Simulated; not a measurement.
# TiRh: stress in a strained cell

TiRh is deformed so: z strained by -4 % at fixed volume. What stress and forces result, by LAPW, PAW and all-electron datasets made for the crystal?

Method: DFT PBE, scalar-relativistic.

1 further run of the same task is left out (it didn't finish). Runs told in other sessions of the task aren't counted.

## (1) The structure to begin with

Symmetry: P4/mmm, No. 123, tetragonal system. Conventional cell: a = 2.988 Å, b = 2.988 Å, c = 3.350 Å, α = 90.00°, β = 90.00°, γ = 90.00°. Ti (site symmetry 4/mmm) is surrounded by 8 Rh at 2.70 Å and 4 Ti at 2.99 Å. Rh (site symmetry 4/mmm) has 8 Ti at 2.70 Å and 4 Rh at 2.99 Å in its first shell of neighbours.

Coordinates:

```
Ti Rh
1.0
     2.98800    0.00000    0.00000
     0.00000    2.98800    0.00000
     0.00000    0.00000    3.35000
Ti Rh
1 1
Direct
  0.50000 0.50000 0.50000
  0.00000 0.00000 0.00000
```

Atoms are numbered in the order of the input: Ti1, Rh2.

## (2) The deformed structure

Space group P4/mmm before, P4/mmm after.

## (3) LAPW, all electrons

Contents of input.yaml:

```yaml
crystal:
  lattice:
    - [3.0496147299, 0.0, 0.0]
    - [0.0, 3.0496147299, 0.0]
    - [0.0, 0.0, 3.216]
  atoms:
    - { symbol: Ti, position: [0.5, 0.5, 0.5] }
    - { symbol: Rh, position: [0.0, 0.0, 0.0] }
kpoints:
  mp_grid: { grid: [11, 11, 10] }
scf:
  occupations: { method: fermi_dirac, width: 0.05 }
hamiltonian:
  xc: pbe
  pseudopotentials: { kind: all_electron, lapw: { basis_error: 0.001 } }
output:
  forces: true
  stress: true
  eigenvalues: true
```

The run is started by

```sh
> dft run input.yaml --threads 1 --pin off --max-ram 2048MiB --backend cpu --events-out ev --progress --plain --runs-dir out
```

The program printed (excerpt; [...] marks lines left out):

```text
LAPW: plane waves up to 8.340 Å⁻¹, error target 1.0e-3 eV per atom; small_component_spin mean_spin; Ti in spheres of 1.319 Å, 12 of its electrons in bands, Dirac shells []; Rh in spheres of 1.371 Å, 27 of its electrons in bands, Dirac shells []
[...]
Pseudopotentials: kind: all_electron
Pseudopotential: Ti, LAPW, valence charge 12, Koelling and Harmon's equation, gaussian nucleus
Pseudopotential: Rh, LAPW, valence charge 27, Koelling and Harmon's equation, gaussian nucleus
Functional definition: PBE
[...]
Crystal: 2 atoms, lattice volume = 29.909 Å³
Basis set: ecut = 265.0020244309221 eV, 273 PW (Γ), exchange–correlation at level 2
Bands: 24, of which v1, the nominal top of the filled ones, is band 20 counted from 1 (19 counted from 0)
Symmetry: 16 space group operations
Space group: P4/mmm (ITA 123), of the structure as read, at distance tolerance 3.1e-5 Å
k-points: 126 of 1210
[...]
SCF iter   1: F=—  HF=-153423.053867 eV  |F-HF|=—  |Δ(HF+E_count)|=         —  Δρ=5.24e-2  dr2=9.37e-1  ethr=2.40e-3  ⟨swp⟩=2.0  Hψ=20410  notcnv=0
[...]
the basis was enlarged: its passes take 377.6 KiB over the memory plan, 1 of 1 planned eigensolver slots
[...]
SCF iter  11: F=-153422.088128 eV  HF=-153422.088128 eV  |F-HF|=8.33e-8  |Δ(HF+E_count)|=   8.76e-9  Δρ=9.92e-6  dr2=5.51e-8  ethr=6.51e-11  ⟨swp⟩=2.0  Hψ=9131  notcnv=0
[...]
SCF converged after 11 iterations
Free energy (F): -153422.088128 eV
[...]
E sigma→0 (E₀):  -153422.074581 eV
Entropy (-TS):   -0.027093 eV (-13.546 meV/atom)
Fermi energy:    19.831956 eV
[...]
--- Forces (eV/Å), atoms counted from 1 ---
  atom   1  Ti    -0.00000000     0.00000000     0.00000000
  atom   2  Rh    -0.00000000     0.00000000     0.00000000
[...]
--- Stress (GPa, compression-positive) ---
       -0.215914      -0.000000       0.000000
       -0.000000      -0.215914      -0.000000
        0.000000      -0.000000       2.909693
  P = ⅓ Tr σ = 0.8260 GPa (8.260 kbar)
--- Band table (eV; the first three rows and the last of 126) ---
  k-point 0: bands = ["-277.2390", "-277.2325", "-277.2217", "-277.2217", "-277.2068", "-59.1054", "-37.7230", "-26.9700", "-26.9624", "-26.9624", "-13.8961", "-13.8511", "-13.8511", "12.3018", "14.5820", "14.6340", "17.3555", "17.3555", "17.6865", "20.3535", "20.8121", "22.2504", [...]
[...]
```

Wall time 39 s (1 thread of Arm Neoverse V1, shared host); peak memory 0.5 GiB.

Result: pressure 0.83 GPa; no gap.

## (4) PAW with frozen cores

input.yaml, as its differences from that of step 3:

```diff
@@ -14,3 +14,3 @@
   xc: pbe
-  pseudopotentials: { kind: all_electron, lapw: { basis_error: 0.001 } }
+  pseudopotentials: { kind: paw }
 output:
@@ -19 +19,6 @@
   eigenvalues: true
+  efg: { contact_densities: true }
+  write_density: true
+  write_potential: true
+  elf: true
+  volumetric_format: npy
```

The run is started by

```sh
> dft run input.yaml --threads 1 --pin off --max-ram 2048MiB --backend cpu --events-out ev --progress --plain --runs-dir out
```

The program printed (excerpt; [...] marks lines left out):

```text
Rh: output.efg is read without spin–orbit coupling, which moves field gradients at and beside such atoms by some per cent and up to a factor of two; PAW files take it under magnetization.noncollinear and magnetization.spin_orbit
[...]
Pseudopotentials: kind: paw
Pseudopotential: Ti, paw, valence charge 12, recommended cutoff 420 eV (normal)
Pseudopotential: Rh, paw, valence charge 17, recommended cutoff 420 eV (normal)
[... 1 set-up line as earlier in the session ...]
[...]
Crystal: 2 atoms, lattice volume = 29.909 Å³
Basis set: ecut = 420 eV, 587 PW (Γ), exchange–correlation on 48×48×48 points (8 copies of the dense FFT grid, shifted against one another)
Bands: 19, of which v1, the nominal top of the filled ones, is band 15 counted from 1 (14 counted from 0)
[... 2 set-up lines as earlier in the session ...]
k-points: 126 of 1210
[...]
  atom   1  Ti     0.00000000    -0.00000000    -0.00000000
  atom   2  Rh    -0.00000000     0.00000000     0.00000000
[...]
--- Stress (GPa, compression-positive) ---
       -0.186333      -0.000000       0.000000
       -0.000000      -0.186333      -0.000000
        0.000000      -0.000000       2.935458
  P = ⅓ Tr σ = 0.8543 GPa (8.543 kbar)
--- PAW observables at the nuclei: V_zz in 10²¹ V/m², potentials from the cell's mean, atoms counted from 1 ---
  atom   1  Ti V_zz =    -0.265701   η = 0.0000   by run symmetry: allowed
            electrostatic potential = -2536.540615 V   contact ρ = 56790.930804 e/Å³
  atom   2  Rh V_zz =    +1.076743   η = 0.0000   by run symmetry: allowed
            electrostatic potential = -7024.780112 V   contact ρ = 789899.814881 e/Å³
--- Band table (eV; the first three rows and the last of 126) ---
  k-point 0: bands = ["-60.3444", "-38.9657", "-28.2136", "-28.2063", "-28.2063", "-15.1377", "-15.0926", "-15.0926", "11.0552", "13.3378", "13.3898", "16.1102", "16.1102", "16.4410", "19.1074", "19.5662", "21.0049", "21.0597", "21.0597"]
[...]
```

Wall time 7.5 s (1 thread of Arm Neoverse V1, shared host); peak memory 0.4 GiB.

Read from it: pressure 0.85 GPa; no gap; Vzz Ti1 -0.27 (η = 0.00), Rh2 1.08 (η = 0.00) (10²¹ V/m²).

Density in a lattice plane of the grid's cell (edges 3.05 and 3.22 Å, at 0.000 of the third edge), which holds Rh.

Ten even steps from ' ' (0.18 e/Å³) to '@' (15.13 e/Å³):
```
@@%%##++--..                      ..--++##%%
##**++==::..                      ..::==++**
====--::..                          ..::--==
::::::..                              ..::::
....                                      ..
                                            
                                            
                                            
                                            
                                            
                                            
                                            
                                            
                                            
....                                      ..
::::::..                              ..::::
====--::..                          ..::--==
##**++==::..                      ..::==++**
@@%%##++--..                      ..--++##%%
@@@@##++--::..                  ..::--++##@@
```
Columns run along the first of these edges and rows up along the second, over one cell in 22 and 20 even steps from the bottom left corner. Atoms in the plane (fractional): Rh at (0.00, 0.00).

ELF in the same plane.

Values, 12 rows by 12 columns:
```
0.76 0.75 0.66 0.42 0.24 0.28 0.36 0.28 0.24 0.42 0.66 0.75
0.68 0.65 0.53 0.33 0.25 0.33 0.39 0.33 0.25 0.33 0.53 0.65
0.44 0.41 0.33 0.27 0.31 0.38 0.41 0.38 0.31 0.27 0.33 0.41
0.24 0.25 0.27 0.31 0.36 0.37 0.37 0.37 0.36 0.31 0.27 0.25
0.26 0.28 0.33 0.37 0.35 0.32 0.30 0.32 0.35 0.37 0.33 0.28
0.31 0.33 0.36 0.38 0.34 0.29 0.26 0.29 0.34 0.38 0.36 0.33
0.26 0.28 0.33 0.37 0.35 0.32 0.30 0.32 0.35 0.37 0.33 0.28
0.24 0.25 0.27 0.31 0.36 0.37 0.37 0.37 0.36 0.31 0.27 0.25
0.44 0.41 0.33 0.27 0.31 0.38 0.41 0.38 0.31 0.27 0.33 0.41
0.68 0.65 0.53 0.33 0.25 0.33 0.39 0.33 0.25 0.33 0.53 0.65
0.76 0.75 0.66 0.42 0.24 0.28 0.36 0.28 0.24 0.42 0.66 0.75
0.77 0.77 0.69 0.46 0.24 0.25 0.34 0.25 0.24 0.46 0.69 0.77
```
Columns run along the first of these edges and rows up along the second, over one cell in 12 and 12 even steps from the bottom left corner. Atoms in the plane (fractional): Rh at (0.00, 0.00).

Both are smooth fields of the valence electrons: close to the nuclei they are not physical.

## (5) Datasets made for this crystal

input.yaml, as its differences from that of step 4:

```diff
@@ -14,3 +14,3 @@
   xc: pbe
-  pseudopotentials: { kind: paw }
+  pseudopotentials: { kind: all_electron, datasets: crystal }
 output:
@@ -20,5 +20 @@
   efg: { contact_densities: true }
-  write_density: true
-  write_potential: true
-  elf: true
-  volumetric_format: npy
```

The run is started by

```sh
> dft run input.yaml --threads 1 --pin off --max-ram 2048MiB --backend cpu --events-out ev --progress --plain --runs-dir out
```

The program printed (excerpt; [...] marks lines left out):

```text
[...]
band count auto-derived: 13 (N_el = 13.0; filled up to band 7; 11 by the electrons, moments and atoms)
Rh: output.efg is read without spin–orbit coupling, which moves field gradients at and beside such atoms by some per cent and up to a factor of two; PAW files take it under magnetization.noncollinear and magnetization.spin_orbit
[...]
[... 1 set-up line as earlier in the session ...]
Pseudopotential: Ti, paw, valence charge 12, recommended cutoff 300 eV (normal), Koelling and Harmon's equation, gaussian nucleus
Pseudopotential: Rh, paw, valence charge 17, recommended cutoff 300 eV (normal), Koelling and Harmon's equation, gaussian nucleus
[... 1 set-up line as earlier in the session ...]
[...]
Crystal: 2 atoms, lattice volume = 29.909 Å³
Basis set: ecut = 300 eV, 365 PW (Γ), exchange–correlation on 36×36×40 points (8 copies of the dense FFT grid, shifted against one another)
[...]
  atom   1  Ti    -0.00000000    -0.00000000    -0.00000000
  atom   2  Rh    -0.00000000     0.00000000     0.00000000
[...]
--- Stress (GPa, compression-positive) ---
       -0.215887      -0.000000       0.000000
       -0.000000      -0.215887      -0.000000
        0.000000      -0.000000       2.911007
  P = ⅓ Tr σ = 0.8264 GPa (8.264 kbar)
  It holds what live shells' own plane waves past their cutoff add
--- PAW observables at the nuclei: V_zz in 10²¹ V/m², potentials from the cell's mean, atoms counted from 1 ---
  atom   1  Ti V_zz =    -0.256908   η = 0.0000   by run symmetry: allowed
            electrostatic potential = -2536.417813 V   contact ρ = 56838.352100 e/Å³
  atom   2  Rh V_zz =    +1.099642   η = 0.0000   by run symmetry: allowed
            electrostatic potential = -7024.829569 V   contact ρ = 789929.190631 e/Å³
--- Band table (eV; the first three rows and the last of 126) ---
  k-point 0: bands = ["12.3018", "14.5821", "14.6340", "17.3556", "17.3556", "17.6866", "20.3534", "20.8120", "22.2502", "22.3049", "22.3049"]
[...]
```

It took 13 s on 1 thread of Arm Neoverse V1, shared host; peak memory 0.53 GiB.

Result: pressure 0.83 GPa; no gap; Vzz Ti1 -0.26 (η = 0.00), Rh2 1.10 (η = 0.00) (10²¹ V/m²).

## (6) Stress and forces compared

Stress (GPa, compression positive):

```csv
method,xx,yy,zz,yz,xz,xy
LAPW,-0.22,-0.22,2.91,0.00,0.00,0.00
PAW,-0.19,-0.19,2.94,0.00,0.00,0.00
crystal datasets,-0.22,-0.22,2.91,0.00,0.00,0.00
```

| method | pressure (GPa) | Vzz Ti1 (10²¹ V/m²) | Vzz Rh2 (10²¹ V/m²) | SCF cycles, by the record's count | time |
| --- | --- | --- | --- | --- | --- |
| LAPW | 0.83 | – | – | 11 | 39 s |
| PAW | 0.85 | -0.27 | 1.08 | 6 | 7.5 s |
| crystal datasets | 0.83 | -0.26 | 1.10 | 10 | 13 s |

## (7) What came out

| quantity | value |
| --- | --- |
| pressure | LAPW 0.83, PAW 0.85, crystal datasets 0.83 GPa |
| largest shear or deviatoric stress (LAPW) | 2.08 GPa |

In words: The largest part of the stress beyond the pressure is 2.08 GPa in size, in the zz component; the atoms are carried along and not relaxed. No run of the undeformed cell stands beside it, so pressure and stress hold what the given cell had before the change, as far as its symmetry allows. PAW: stress within 0.03 GPa of LAPW. Crystal datasets: stress within 0.01 GPa of LAPW.
